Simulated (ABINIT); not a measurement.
Runs of ABINIT 10.8.3 (patched build) on SbAs. It takes space group R3m (No. 160, trigonal). Conventional cell: a = 4.065 Å, b = 4.065 Å, c = 11.150 Å, α = 90.00°, β = 90.00°, γ = 120.00°. Sb (site symmetry 3m) has 3 As at 2.73 Å as nearest neighbours. As (site symmetry 3m) has 3 Sb at 2.73 Å as nearest neighbours. The cell is a database's computed one.

```csv
task,level,potentials or basis,spin,fixed moment (μB),cell,k mesh,cutoff (eV),smearing,dispersion computed by,fine-grid cutoff,mesh quality,gap on the mesh (eV),pressure (GPa),largest force (eV/Å)
single point,RPBE+D3(BJ),PseudoDojo NC SR PBE v0.5 stringent,off,-,as given,7 × 7 × 7,1415,cold-b (ABINIT) 0.01 eV,simple-dftd3 1.7.0,-,not flagged,(b),(a),0.31
band structure,LDA,JTH PAW LDA v2.0,off,-,as given,8 × 8 × 8,408,fermi-dirac 0.05 eV,-,816.342 eV,not flagged,none,-,-
band structure,BP86,JTH PAW PBE v2.0,off,-,as given,8 × 8 × 8,408,fermi-dirac 0.05 eV,-,816.342 eV,not flagged,none,-,0.14
single point,PBE,JTH PAW PBE v2.0,off,-,"atoms moved at random, drawn with an rms of 0.05 Å",8 × 8 × 8,408,fermi-dirac 0.05 eV,-,816.342 eV,not flagged,none,-,0.37
band structure,PBE,JTH PAW PBE v2.0 sp,off,-,as given,8 × 8 × 8,544,fermi-dirac 0.05 eV,-,1088.46 eV,not flagged,none,1.4,0.22
single point,PBE,JTH PAW PBE v2.0,off,-,as given,10 × 10 × 10,408,fermi-dirac 0.05 eV,-,816.342 eV,not flagged,none,-,0.19
band structure,PBE,JTH PAW PBE v2.0,off,-,as given,8 × 8 × 8,408,fermi-dirac 0.05 eV,-,816.342 eV,not flagged,none,-,0.17
band structure,BLYP+D3(BJ),JTH PAW PBE v2.0 sp,"collinear, ferromagnetic start",0.0,cell strained at random at fixed volume,4 × 4 × 4,707,fixed,-,1306.15 eV,coarse,-,-0.8,0.10
```

Problem. Fill in the values left out.

Solution. (a) -12.7; (b) 0.06.

Caveats: some runs use coarse meshes; spin-orbit coupling is left out, which moves the levels of the heavy elements (some runs); the PAW data sets were made with another functional, which shifts forces and pressure a little (some runs); this set keeps more shells in the core, which shifts pressures and gaps (some runs); the potentials were made for another functional, which shifts forces and pressure (some runs); an odd mesh through Γ misses points on the zone boundary, where band edges often lie (some runs); the total moment is fixed, so each spin has its own Fermi level (some runs).

A k mesh can miss the band edges, and the runs leave out spin-orbit coupling on As, Sb.

A gap of «none» marks a metal or a gap under the smearing width.

The runs don't all hold the same shells in valence.

Wall-clock times with 2 atoms in the input: PBE band structure (2 runs), 30 to 51 s each; LDA band structure, 42 s; BP86 band structure, 49 s; BLYP+D3(BJ) band structure, 1.8 min; PBE single point (2 runs), 78 s to 5 min each; RPBE+D3(BJ) single point, 5.9 min. They ran on one thread of Arm Neoverse N1 or Arm Neoverse V2. This isn't a like-for-like benchmark. The hosts were shared with other jobs, which can slow a run.
